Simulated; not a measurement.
# Sn2S4N: reference runs

Reference runs on Sn2S4N: the cell as given.

All numbers are computed with an electronic-structure code; they aren't measurements. Logs are shortened: lines on timing, memory, paths and dates and some standing lists are left out, and cuts for length are marked.

## 1. The cell of the first run

The cell holds a slab with vacuum, 14 atoms: a = 7.197 Å, b = 7.197 Å, c = 20.900 Å, α = 90.00°, β = 90.00°, γ = 120.00°.

## 2. Single point, PBE

The input, input.yaml:

```yaml
crystal:
  lattice:
    - [7.1966006838, 0.0, 0.0]
    - [-3.598300342, 6.232439013, 0.0]
    - [0.0, 0.0, 20.8997332]
  atoms:
    - { symbol: S, position: [0.1666666667, 0.3333333333, 0.382780006] }
    - { symbol: S, position: [0.1666666666, 0.8333333333, 0.382780006] }
    - { symbol: S, position: [0.6666666667, 0.3333333333, 0.382780006] }
    - { symbol: S, position: [0.6666666667, 0.8333333333, 0.382780006] }
    - { symbol: Sn, position: [0.0, 0.0, 0.4521524992] }
    - { symbol: Sn, position: [0.0, 0.5, 0.4521524992] }
    - { symbol: Sn, position: [0.5, 0.0, 0.4521524992] }
    - { symbol: Sn, position: [0.5, 0.5, 0.4521524992] }
    - { symbol: S, position: [0.3333333334, 0.1666666667, 0.5215249925] }
    - { symbol: S, position: [0.3333333334, 0.6666666667, 0.5215249925] }
    - { symbol: S, position: [0.8333333334, 0.1666666667, 0.5215249925] }
    - { symbol: S, position: [0.8333333333, 0.6666666667, 0.5215249925] }
    - { symbol: "N", position: [0.5833333333, 0.6666666667, 0.621047794] }
    - { symbol: "N", position: [0.6875635999, 0.5954361243, 0.621047794] }
hamiltonian:
  xc: pbe
  pseudopotentials: { kind: paw }
kpoints:
  mp_grid: { grid: [5, 5, 1] }
scf:
  occupations: { method: fermi_dirac, width: 0.05 }
output:
  forces: true
  eigenvalues: true
  write_density: true
  write_potential: true
  elf: true
  volumetric_format: npy
efield:
  axis: 3
  dipole_correction: true
  ramp_width: 0.04
```

Potentials or basis: built-in PAW.

Started as:

```bash
dft run input.yaml --threads 4 --pin off --max-ram 11264MiB --backend cpu --events-out ev --progress --plain --runs-dir out
```

The program printed:

```text
Warning: RAYON_NUM_THREADS=4 ignored (pool sized by the plan → 4); use --threads N
Engine: dft, aarch64-unknown-linux-gnu
Pseudopotentials: kind: paw
Pseudopotential: S, paw, valence charge 6, recommended cutoff 420 eV (normal), S.paw
Pseudopotential: Sn, paw, valence charge 14, recommended cutoff 420 eV (normal), Sn.paw
Pseudopotential: N, paw, valence charge 5, recommended cutoff 420 eV (normal), N.paw
Functional definition: PBE
  parameter kappa = 0.804
  parameter beta = 0.06672455060314922
  exchange = pbe_x(kappa = kappa, mu = beta*pi^2/3)
  correlation = pbe_c(beta = beta)
Crystal: 14 atoms, lattice volume = 937.403 Å³
Basis set: ecut = 420 eV, 18273 PW (Γ), exchange–correlation on 100×100×288 points (8 copies of the dense FFT grid, shifted against one another)
Bands: 71, of which v1, the nominal top of the filled ones, is band 57 counted from 1 (56 counted from 0)
Symmetry: 1 space group operations
Space group: P1 (ITA 1), of the structure as read, at distance tolerance 9.8e-5 Å
k-points: 13 of 25 (time reversal used)
Non-local potential: S, projectors of the file, l = 0: 2, l = 1: 2, l = 2: 2
Non-local potential: Sn, projectors of the file, l = 0: 2, l = 1: 2, l = 2: 2, l = 3: 2
Non-local potential: N, projectors of the file, l = 0: 2, l = 1: 2, l = 2: 1
PAW form: soft (Blöchl's): semilocal exchange-correlation on the pseudo side does not see the compensation charge
PAW one-centre angular grid: S, 110 points (default); XC on 64 Gauss nodes
PAW one-centre angular grid: Sn, 590 points (default); XC on 64 Gauss nodes
PAW one-centre angular grid: N, 110 points (default); XC on 64 Gauss nodes
Initial density: superposition of atomic densities (neutral atoms: chi_scale 0, normalization atom), corrected by the library's trained network
Initial wavefunctions: pseudopotential atomic-orbital guess
Functional: x = pbe(κ = 0.804, μ = 0.2195149727645171), c = pbe(β = 0.06672455060314922)
SCF iter   1: F=—  HF=-32084.297605 eV  |F-HF|=—  |Δ(HF+E_count)|=         —  Δρ=1.94e-3  dr2=3.27e-2  ethr=1.77e-3  p=-0.024 e·Å  D=-4.59e-3 V/Å  ΔV_dip=0.10 eV  dr2_dipole=3.44e-4  V_vac-E_F(+/−)=5.77/5.67 eV  ⟨swp⟩=9.4  Hψ=4944  notcnv=0  defer=23
efield: sawtooth ramp at fractional position 0.9819 (placed from the atoms, in the widest stretch of the axis that holds none; the zero of the levels goes with the place), width 0.0400; the density the first Hamiltonian is built on has a dipole p = -0.024 e·Å; the dipole correction subtracts the counter field D = -4.59e-3 V/Å, which shifts the + side's vacuum level by +0.10 eV against the − side's; the planar-averaged density in the ramp window peaks in size at 1.7e-5 e/Å³
preconditioner: auto → Resta (q_TF=auto, 1.920 Å⁻¹)  ε∞=1.7  [insulator: Δε(μ)=1.619 eV  Ē_g=15.526 eV  σ=0.050 eV  W_gap=1.00  n_scr=108 (ndim 8)  ℏωp=12.9 eV  f_vac=0.666  D(μ)=0.00/eV (n_scr^D=0)  ε∞_Penn≈1.7  vacuum switching on, ρ_ref=1.7e-2 e/Å³]
SCF iter   2: F=—  HF=-32084.302987 eV  |F-HF|=—  |Δ(HF+E_count)|=   5.38e-3  Δρ=1.04e-3  dr2=6.89e-3  ethr=2.87e-5  p=0.004 e·Å  D=6.93e-4 V/Å  ΔV_dip=-0.01 eV  dr2_dipole=5.64e-5  V_vac-E_F(+/−)=5.73/5.75 eV  ⟨swp⟩=2.4  Hψ=1837  notcnv=0  defer=96
SCF iter   3: F=—  HF=-32084.308027 eV  |F-HF|=—  |Δ(HF+E_count)|=   5.04e-3  Δρ=6.08e-4  dr2=3.59e-3  ethr=6.04e-6  p=0.015 e·Å  D=2.95e-3 V/Å  ΔV_dip=-0.06 eV  dr2_dipole=1.55e-6  V_vac-E_F(+/−)=5.73/5.79 eV  ⟨swp⟩=2.0  Hψ=1598  notcnv=0  defer=96
SCF iter   4: F=—  HF=-32084.310318 eV  |F-HF|=—  |Δ(HF+E_count)|=   2.29e-3  Δρ=2.46e-4  dr2=5.80e-4  ethr=3.15e-6  p=0.018 e·Å  D=3.51e-3 V/Å  ΔV_dip=-0.07 eV  dr2_dipole=1.10e-5  V_vac-E_F(+/−)=5.73/5.80 eV  ⟨swp⟩=2.0  Hψ=1577  notcnv=0  defer=96
SCF iter   5: F=—  HF=-32084.310731 eV  |F-HF|=—  |Δ(HF+E_count)|=   4.13e-4  Δρ=5.51e-5  dr2=4.18e-5  ethr=5.09e-7  p=0.021 e·Å  D=4.13e-3 V/Å  ΔV_dip=-0.09 eV  dr2_dipole=6.71e-6  V_vac-E_F(+/−)=5.73/5.81 eV  ⟨swp⟩=2.0  Hψ=1565  notcnv=0  defer=96
SCF iter   6: F=—  HF=-32084.311156 eV  |F-HF|=—  |Δ(HF+E_count)|=   4.25e-4  Δρ=3.84e-5  dr2=6.19e-5  ethr=3.67e-8  p=0.019 e·Å  D=3.67e-3 V/Å  ΔV_dip=-0.08 eV  dr2_dipole=1.31e-5  V_vac-E_F(+/−)=5.73/5.81 eV  ⟨swp⟩=2.0  Hψ=1195  notcnv=0  defer=96
SCF iter   7: F=—  HF=-32084.311150 eV  |F-HF|=—  |Δ(HF+E_count)|=   5.59e-6  Δρ=1.13e-5  dr2=1.15e-6  ethr=3.67e-8  p=0.020 e·Å  D=3.92e-3 V/Å  ΔV_dip=-0.08 eV  dr2_dipole=2.03e-8  V_vac-E_F(+/−)=5.73/5.81 eV  ⟨swp⟩=2.0  Hψ=1089  notcnv=0  defer=96
SCF iter   8: F=—  HF=-32084.311151 eV  |F-HF|=—  |Δ(HF+E_count)|=   4.17e-7  Δρ=4.70e-6  dr2=2.97e-7  ethr=1.01e-9  p=0.020 e·Å  D=3.89e-3 V/Å  ΔV_dip=-0.08 eV  dr2_dipole=5.83e-10  V_vac-E_F(+/−)=5.73/5.81 eV  ⟨swp⟩=2.0  Hψ=1566  notcnv=0  defer=96
SCF iter   9: F=-32084.311151 eV  HF=-32084.311151 eV  |F-HF|=1.43e-7  |Δ(HF+E_count)|=   1.31e-7  Δρ=1.39e-6  dr2=1.16e-8  ethr=8.77e-11  p=0.020 e·Å  D=3.88e-3 V/Å  ΔV_dip=-0.08 eV  dr2_dipole=1.13e-10  V_vac-E_F(+/−)=5.73/5.81 eV  ⟨swp⟩=28.8  Hψ=9499  notcnv=0
SCF 1 converged in 9 iterations: F = -32084.311151 eV  dr2 = 1.16e-8
WARN: The output density's exchange-correlation potential varies sharply where the density is thin. Do not read a vacuum level from v_tot or v_xc, or from such a field of the output density. On a cell that repeats whose density bears no net charge and no dipole along the vacuum's axis use v_es (v_loc + v_h of the components); under efield.dipole_correction with no amplitude use v_es + v_field, which holds any external_charges[].barrier, or the levels of the report's work_function block, which leave it out; under a non-zero efield.amplitude the vacuum is tilted and has no level; on a cell that repeats and bears such a dipole with no correction it is tilted too, and efield.dipole_correction with no amplitude gives each side of its ramp a level where efield: is served; in a cell that repeats whose density bears a net charge (total_charge, or a fill off its count) it is curved and has none; of a slab under crystal.periodic whose density bears no net charge use v_es, which has a level on each side, short of where the two are joined; of another it falls or rises all the way out and has none; of a slab beside external_charges read slab_vacuum_level instead, which it has where they leave it neutral. The grid or the basis barely resolves most such structure, and the values can differ between equally converged runs; as a rule a tighter scf.convergence.dr2_threshold does not remove it. Where the density itself ripples (under the LDA too) a higher basis.ecutwfc lessens it. The files hold the spikes' plane waves up to the density's cutoff. Files: v_tot_of_output_density and the like, and their columns of v_z.tsv (output.write_potential); v_xc_of_output_density and the like, and their columns of v_comp_z.tsv (output.write_potential_components). Measured: with its Gaussian average of σ = 0.25 Å subtracted twice, the exchange-correlation potential is over 0.1 eV at 134 of the grid points where the equally averaged density (valence and model cores) is under 1e-3 e/Å³, and 0.212 eV at the most among them, at an averaged density of 9.0e-4 e/Å³. The input density's (outcome.potential() and, of a run that writes arrays, v_tot and v_xc) is over 0.1 eV, so measured, at 110 points of its own thin density, 0.213 eV at the most. See output.write_potential in the manual, Limitations
SCF converged after 9 iterations
Free energy (F): -32084.311151 eV
Harris-Foulkes:  -32084.311151 eV  (|F-HF|=1.43e-7)
Internal energy: -32084.311151 eV  (E = F + TS)
E sigma→0 (E₀):  -32084.311151 eV
Entropy (-TS):   -0.000000 eV (-0.000 meV/atom)
Fermi energy:    -1.774806 eV
Dipole field:    D = 0.003873 V/Å  (p = 0.020065 e·Å, saw-weighted, corrected)
Work function:   Φ+ = 5.7331 eV   Φ− = 5.8141 eV
Levels:          The Fermi level and band energies are counted from a zero that moves with the ramp; work functions are not
--- Per-component energies (eV) ---
  E_band       = -1535.226090
  E_kinetic    = 1869.006443
  E_local      = -59100.818294  (includes V_loc(G=0)·N_el)
  E_nonlocal   = 205.985932
  E_hartree    = 29129.915175
  E_xc         = -2419.405551
  E_vxc        = -1228.014180  (∫ρ·V_xc dr)
  E_paw        = -21630.096538  (= ΣΔE_a)
  E_vpaw       = -1541.540429  (= ΣTr[D̂ρ^β])
  E_aug_tail   = 0.000186  (compensation charges beyond the density's cutoff)
  E_efield     = 0.000039  (sawtooth field / dipole correction)
  E_vefield    = 0.322569  (∫n·V_field dr)
  E_ewald      = 19861.101457
  E_smearing   = -0.000000  (= −TS)
  E_closure    = 0.000000  (closes the sum)
  Σ components = -32084.311151   (vs F -32084.311151, Δ=0.00e0)
--- Forces (eV/Å), atoms counted from 1 ---
  atom   1  S      0.01741097    -0.02238315    -0.74712591
  atom   2  S      0.06966171     0.09806446    -0.86002554
  atom   3  S     -0.03634130    -0.00970794    -0.74279229
  atom   4  S     -0.00780997    -0.02261766    -0.73722751
  atom   5  Sn     0.04546728    -0.01515140    -0.14731495
  atom   6  Sn     0.01256860     0.11339501    -0.08921732
  atom   7  Sn    -0.03461968    -0.03847515    -0.08116459
  atom   8  Sn    -0.07056459    -0.03773691    -0.17346054
  atom   9  S     -0.00315810    -0.03334868     0.78467885
  atom  10  S     -0.36939344    -0.04300449     0.40706735
  atom  11  S     -0.00173433    -0.01906496     0.78108528
  atom  12  S      1.32478817     0.38898986    -1.46539233
  atom  13  N     -1.32587323     0.58591847     1.23461131
  atom  14  N      0.37960555    -0.94488701     1.83630959
  max |Σ_I F_I| component: 3.14e-5 eV/Å
--- Band table (eV; the first three rows and the last of 13) ---
  k-point 0: bands = ["-24.3007", "-23.6180", "-23.6107", "-23.5897", "-23.5129", "-23.5048", "-23.4870", "-23.4858", "-23.4721", "-23.4664", "-23.4551", "-23.4514", "-23.4494", "-23.4165", "-23.4108", "-23.4025", "-23.3927", "-23.3823", "-23.3620", "-23.3569", "-23.3524", "-16.5703", "-14.7018", "-14.5775", "-14.5361", "-14.5024", "-13.9578", "-13.8808", "-13.8596", "-10.0646", "-9.6655", "-9.6187", "-9.3862", "-8.5062", "-7.8632", "-7.5122", "-7.3084", "-7.2405", "-7.0210", "-6.3231", "-5.1220", "-5.1153", "-5.1077", "-4.8444", "-4.8114", "-4.6264", "-3.5028", "-3.2717", "-3.2482", "-3.2403", "-3.2128", "-3.0463", "-3.0015", "-2.9994", "-2.8252", "-2.8161", "-2.8064", "-1.0198", "-0.9998", "-0.9191", "0.1886", "1.1647", "1.7692", "1.8476", "2.1665", "2.2508", "2.3453", "2.8680", "2.9065", "3.5270", "3.5630"]
  k-point 1: bands = ["-24.3007", "-23.6073", "-23.6009", "-23.5805", "-23.5210", "-23.4986", "-23.4856", "-23.4844", "-23.4696", "-23.4665", "-23.4564", "-23.4519", "-23.4477", "-23.4234", "-23.4117", "-23.4079", "-23.3991", "-23.3824", "-23.3660", "-23.3636", "-23.3567", "-16.4527", "-14.9484", "-14.6604", "-14.5691", "-14.5294", "-13.9146", "-13.8282", "-13.8006", "-10.0297", "-9.5984", "-9.3614", "-9.2976", "-8.4771", "-7.8377", "-7.4858", "-7.1057", "-7.0909", "-6.9077", "-6.3181", "-5.4883", "-5.4750", "-4.9942", "-4.9203", "-4.8841", "-4.7067", "-4.0497", "-3.5709", "-3.4699", "-3.3358", "-3.3188", "-3.2618", "-3.1469", "-3.1248", "-2.9649", "-2.8014", "-2.7304", "-0.8079", "-0.5682", "-0.4755", "0.5256", "1.6215", "1.8233", "2.0688", "2.3569", "2.6863", "2.7456", "2.8018", "3.1503", "3.4987", "3.6630"]
  k-point 2: bands = ["-24.3007", "-23.5822", "-23.5796", "-23.5622", "-23.5439", "-23.4961", "-23.4870", "-23.4789", "-23.4662", "-23.4623", "-23.4559", "-23.4511", "-23.4439", "-23.4388", "-23.4186", "-23.4109", "-23.4097", "-23.3824", "-23.3775", "-23.3767", "-23.3601", "-16.1084", "-15.5698", "-14.7165", "-14.6345", "-14.3103", "-14.0149", "-13.8099", "-13.7277", "-9.9749", "-9.4731", "-9.2959", "-8.7154", "-8.2670", "-7.8228", "-7.5829", "-6.8335", "-6.7526", "-6.6153", "-6.1549", "-5.9998", "-5.9392", "-5.3143", "-5.1068", "-5.0516", "-4.6922", "-4.6436", "-4.1372", "-4.1283", "-3.7353", "-3.6981", "-3.3868", "-3.0841", "-3.0662", "-2.8679", "-2.7736", "-2.7370", "-0.2728", "0.1047", "0.2091", "0.3996", "1.8386", "1.9704", "2.3546", "2.5427", "3.2738", "3.3331", "3.4461", "3.6431", "3.7239", "3.7887"]
  k-point 12: bands = ["-24.3007", "-23.5933", "-23.5880", "-23.5584", "-23.5229", "-23.5010", "-23.5002", "-23.4771", "-23.4710", "-23.4616", "-23.4608", "-23.4535", "-23.4358", "-23.4250", "-23.4194", "-23.4095", "-23.4061", "-23.4003", "-23.3753", "-23.3660", "-23.3579", "-16.2221", "-15.2081", "-15.1538", "-14.4108", "-14.2819", "-13.9215", "-13.8367", "-13.8162", "-9.9903", "-9.7057", "-8.9926", "-8.8676", "-8.3882", "-7.8318", "-7.5348", "-6.9216", "-6.7215", "-6.6510", "-6.4249", "-6.0760", "-5.3718", "-5.3351", "-5.2537", "-4.7479", "-4.7111", "-4.6787", "-4.4859", "-3.5646", "-3.4499", "-3.4093", "-3.3512", "-3.2108", "-3.1306", "-3.0477", "-3.0302", "-2.6635", "-0.2002", "-0.1555", "0.0065", "0.6231", "1.8027", "1.9657", "2.4518", "2.7901", "2.8081", "2.8775", "3.5116", "3.5493", "3.5963", "3.7349"]
```

Wall time 33 s (4 threads of Arm Neoverse V1, shared host); peak memory 2 GiB.

What came out:

| Item | Value |
| --- | --- |
| Free energy | -32084.3112 eV |
| Largest force | 2.100 eV/Å |
| Band gap on the k mesh | 1.59 eV, indirect (least direct gap 1.79 eV) |
| Work function of the upper face | 5.73 eV |
| Work function of the lower face | 5.81 eV |
| Dipole across the slab | 0.020 e·Å |

Forces in eV/Å, atoms in the order of the input:
```
S    0.017 -0.022 -0.747
S    0.070  0.098 -0.860
S   -0.036 -0.010 -0.743
S   -0.008 -0.023 -0.737
Sn   0.045 -0.015 -0.147
Sn   0.013  0.113 -0.089
Sn  -0.035 -0.038 -0.081
Sn  -0.071 -0.038 -0.173
S   -0.003 -0.033  0.785
S   -0.369 -0.043  0.407
S   -0.002 -0.019  0.781
S    1.325  0.389 -1.465
N   -1.326  0.586  1.235
N    0.380 -0.945  1.836
```

Caveat: odd divisions of the mesh miss points on the zone boundary, where band edges often lie, so the gap on the mesh can be too wide; spin-orbit coupling is left out, which moves the levels of the heavy elements.
